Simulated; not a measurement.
**SbAs under changes of volume**

One of the cells (26.599 Å³/atom); the others are scaled copies at fixed shape and fractional positions:

```xyz
2
Lattice="2.0327 1.1736 3.7166 -2.0327 1.1736 3.7166 0.0000 -2.3472 3.7166" Properties=species:S:1:pos:R:3 pbc="T T T"
Sb    0.0000    0.0000    8.5954
As    0.0000    0.0000    2.5544
```

The cell is a database's computed one.

```yaml
Program: an electronic-structure code
Functional: r2SCAN
Potentials_or_basis: all-electron LAPW, scalar-relativistic
Cutoff: 251 eV (chosen from the basis error)
Basis_error_allowed: 0.001 eV/atom
k_mesh: 8 × 8 × 8
Occupations: fermi-dirac, width 0.05 eV
Spin: no spin polarisation
```

```csv
volume (Å³/atom),energy over the lowest point (meV/atom),pressure (GPa),largest force (eV/Å)
25.003,?,?,?
25.535,7.96,2.6,0.195
26.067,1.66,1.2,0.059
26.599,0.00,-0.2,0.067
27.131,2.53,-1.4,0.183
27.663,8.84,-2.4,0.291
28.194,18.54,-3.4,0.392
```

Question: What does the run at 25.003 Å³/atom give?

Answer: Energy over the lowest point 19.41 meV/atom; pressure 4.3 GPa; largest force 0.343 eV/Å.

Worked out: A Birch-Murnaghan fit of order 3 (a polynomial in V^(-2/3)) to the other rows has its minimum at 26.53 Å³/atom with B0 = V·E''(V) = 64 GPa and B' = 4.1 at fixed shape and positions, which overstates the stiffness. It gives 19.41 meV/atom at 25.003 Å³/atom, against the run's 19.41, and -dE/dV = 4.3 GPa, against 4.3.

Energies are extrapolated to zero smearing.

Run times: 7 timed runs behind this (r2SCAN single point; inputs of 2 atoms) needed 17 to 23 s of wall time each (median 21 s), on one thread of Intel Xeon 6975P-C (Granite Rapids). Launch command: `dft run input.yaml --threads 1 --pin off --max-ram 3072MiB --backend cpu --events-out ev --progress --plain --runs-dir out`. The hosts were shared, so the times are rough. The program was a development build.
